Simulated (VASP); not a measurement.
# Ga2AsP (R3m) in VASP: a series of runs, part 2 of 2

VASP 6.6.1. The steps go on from the part before.

**3. Single point, PBEsol**

Input file INCAR:

```
PREC = Accurate ; ENCUT = 460
EDIFF = 1E-6 ; ISMEAR = 0
SIGMA = 0.02 ; LREAL = False
LASPH = True ; NELM = 100
ALGO = Normal ; ISIF = 2
LWAVE = False ; LCHARG = False
GGA = PS ; ADDGRID = False
```

Input file KPOINTS:

```
regular mesh
0
Gamma
  6 6 6
```

Input file POSCAR:

```
Ga2AsP
1.0
    1.9651094380      1.1345564630      6.4172648725
   -1.9651094380      1.1345564630      6.4172648725
    0.0000000000     -2.2691129260      6.4172648725
As Ga P
1 2 1
Direct
    0.8750665300      0.8750665300      0.8750665300
    0.4975089600      0.4975089600      0.4975089600
    0.0024443000      0.0024443000      0.0024443000
    0.3749802200      0.3749802200      0.3749802200
```

Potentials or basis: VASP PAW PBE potentials, release 64 (As, Ga_d, P).

Run with:

```console
$ cat potpaw_PBE.64/As/POTCAR potpaw_PBE.64/Ga_d/POTCAR potpaw_PBE.64/P/POTCAR > POTCAR
$ mpirun -np 1 vasp_std > vasp.out
```

Run time: 54 s. Hardware: 1 thread of Intel Xeon 6975P-C (Granite Rapids), shared host; peak memory 0.34 GiB.

These settings aren't checked as converged: the numbers below hold their error.

Results:

| Property | Result |
| --- | --- |
| Free energy | -18.9527 eV |
| Pressure | -0.4 GPa |
| Largest force | 0.026 eV/Å |
| Band gap on the k mesh | 0.93 eV, direct |

Caveat: the PAW data sets were made with another functional, which shifts forces and pressure a little.

**4. Single point, PBEsol**

INCAR is that of step 3.

KPOINTS is that of step 3.

Input file POSCAR:

```
Ga2AsP
1.0
    1.9651094380      1.1345564630      6.4172648725
   -1.9651094380      1.1345564630      6.4172648725
    0.0000000000     -2.2691129260      6.4172648725
As Ga P
1 2 1
Direct
    0.8878140000      0.8587490000      0.8719230000
    0.5139120000      0.4620610000      0.5269520000
    0.0102050000      0.0016220000      0.0001780000
    0.3712030000      0.3707640000      0.3937200000
```

Potentials or basis: VASP PAW PBE potentials, release 64 (As, Ga_d, P).

Run with:

```console
$ cat potpaw_PBE.64/As/POTCAR potpaw_PBE.64/Ga_d/POTCAR potpaw_PBE.64/P/POTCAR > POTCAR
$ mpirun -np 1 vasp_std > vasp.out
```

OUTCAR:

```text
PREC = Accurate
   ENCUT = 460
   EDIFF = 1E-6
   ISMEAR = 0
   LREAL = False
   LASPH = True
   NELM = 100
   ISIF = 2
   GGA = PS

 Found    112 irreducible k-points:

 Following reciprocal coordinates:
            Coordinates               Weight
  0.000000  0.000000  0.000000      1.000000
  0.166667  0.000000 -0.000000      2.000000
  0.000000  0.166667 -0.000000      2.000000
 -0.000000 -0.000000  0.166667      2.000000
  0.333333  0.000000  0.000000      2.000000
  0.000000  0.333333  0.000000      2.000000
   k-points           NKPTS =    112   k-points in BZ     NKDIM =    112   number of bands    NBANDS=     22
   number of dos      NEDOS =    301   number of ions     NIONS =      4
   total plane-waves  NPLWV = 110592
   dimension x,y,z NGX =    48 NGY =   48 NGZ =   48
   dimension x,y,z NGXF=    96 NGYF=   96 NGZF=   96
   ions per type =               1   2   1
   NGX,Y,Z   is equivalent  to a cutoff of  11.72, 11.72, 11.72 a.u.
   NGXF,Y,Z  is equivalent  to a cutoff of  23.45, 23.45, 23.45 a.u.
 SYSTEM =  unknown system
   PREC   = accura    normal or accurate (medium, high low for compatibility)
   ISTART =      0    job   : 0-new  1-cont  2-samecut
   ICHARG =      2    charge: 1-file 2-atom 10-const
   ISPIN  =      1    spin polarized calculation?
[... 55 lines left out ...]

 val. band max:        4.2645662101   @ k =   0.0000   0.0000   0.0000
 cond. band min:       5.2035742964   @ k =   0.0000   0.0000   0.0000
 fundamental gap:      0.9390080863
 Fermi energy:         4.3470872474

 k-point     1 :       0.0000    0.0000    0.0000
  band No.  band energies     occupation
      1     -10.6572      2.00000
      2     -10.5877      2.00000
      3     -10.5668      2.00000
      4     -10.5120      2.00000
      5     -10.4992      2.00000
      6     -10.4916      2.00000
[... 139 lines left out ...]
     21       7.9908      0.00000
     22       9.7727      0.00000

 [... further k-points ...]

------------------------ aborting loop because EDIFF is reached ----------------------------------------

  FORCE on cell =-STRESS in cart. coord.  units (eV):
  Direction    XX          YY          ZZ          XY          YZ          ZX
  --------------------------------------------------------------------------------------
  -------------------------------------------------------------------------------------
  Total        0.9335345      0.0023033     -0.6838672     -0.5056747     -0.1997092      0.3725028
  in kB       17.4231586      0.0429872    -12.7634556     -9.4377349     -3.7273022      6.9522600
  external PRESSURE =       1.5675634 kB  Pullay stress =       0.0000000 kB

 VOLUME and BASIS-vectors are now :
 -----------------------------------------------------------------------------
  energy-cutoff  :      460.00
  volume of cell :       85.84
      direct lattice vectors                 reciprocal lattice vectors
     1.965109438  1.134556463  6.417264872     0.254438756  0.146900284  0.051943209
    -1.965109438  1.134556463  6.417264872    -0.254438756  0.146900284  0.051943209
     0.000000000 -2.269112926  6.417264872     0.000000000 -0.293800568  0.051943209

 POSITION                                       TOTAL-FORCE (eV/Angst)
 -----------------------------------------------------------------------------------
      0.05712      0.00308     16.80352         0.568865     -0.945193      1.087228
      0.10189     -0.08842      9.64467        -0.639549      0.933512     -0.588900
      0.01687      0.01301      0.07704        -0.105635     -0.537155     -0.134270
      0.00086     -0.05159      7.28800         0.176319      0.548836     -0.364059
 -----------------------------------------------------------------------------------
    total drift:                               -0.000061     -0.000055     -0.001088

  FREE ENERGIE OF THE ION-ELECTRON SYSTEM (eV)
  ---------------------------------------------------
  free  energy   TOTEN  =       -18.8181896064 eV

  energy  without entropy=      -18.8181896064  energy(sigma->0) =      -18.81818961
```

stdout:

```text
POSCAR found type information on POSCAR AsGaP
 POSCAR found :  3 types and       4 ions
 scaLAPACK will be used
 -----------------------------------------------------------------------------
|                                                                             |
|                                                                             |
|     You enforced a specific xc type in the INCAR file but a different       |
|     I HOPE YOU KNOW WHAT YOU ARE DOING!                                     |
|                                                                             |
 -----------------------------------------------------------------------------

 LDA part: xc-table for (Slater+PW92), standard interpolation
 POSCAR, INCAR and KPOINTS ok, starting setup
 FFT: planning ... GRIDC
 FFT: planning ... GRID_SOFT
 FFT: planning ... GRID
 WAVECAR not read
 entering main loop
```

It took 2.8 min on 1 thread of Intel Xeon 6975P-C (Granite Rapids), shared host; peak memory 0.43 GiB.

These settings aren't checked as converged: the numbers below hold their error.

Results:

* Free energy: -18.8182 eV
* Pressure: 0.2 GPa
* Largest force: 1.549 eV/Å
* Band gap on the k mesh: 0.94 eV, direct

Caveat: the PAW data sets were made with another functional, which shifts forces and pressure a little.

**5. Single point, PBEsol**

Input file INCAR:

```
PREC = Low ; ENCUT = 460
EDIFF = 1E-6 ; ISMEAR = 0
SIGMA = 0.1 ; LREAL = False
LASPH = True ; NELM = 100
ALGO = Normal ; ISIF = 2
LWAVE = False ; LCHARG = False
GGA = PS ; ADDGRID = False
```

KPOINTS is that of step 4.

Input file POSCAR:

```
Ga2AsP
1.0
    1.9651094380      1.1345564630      6.4172648725
   -1.9651094380      1.1345564630      6.4172648725
    0.0000000000     -2.2691129260      6.4172648725
As Ga P
1 2 1
Direct
    0.8750665300      0.8750665300      0.8750665300
    0.4975089600      0.4975089600      0.4975089600
    0.0024443000      0.0024443000      0.0024443000
    0.3749802200      0.3749802200      0.3749802200
```

Run with:

```console
$ cat potpaw_PBE.64/As/POTCAR potpaw_PBE.64/Ga_d/POTCAR potpaw_PBE.64/P/POTCAR > POTCAR
$ mpirun -np 1 vasp_std > vasp.out
```

Wall time 21 s (1 thread of Intel Xeon 6975P-C (Granite Rapids), shared host); peak memory 0.17 GiB.

The run converged, but some of its settings lie outside the range that counts as converged, so its numbers aren't taken as properties of the crystal.

What came out:

```yaml
Free_energy: -18.9626 eV
Pressure: -0.3 GPa
Largest_force: 0.084 eV/Å
Band_gap_on_the_k_mesh: 0.93 eV, direct
```

Caveat: the PAW data sets were made with another functional, which shifts forces and pressure a little.
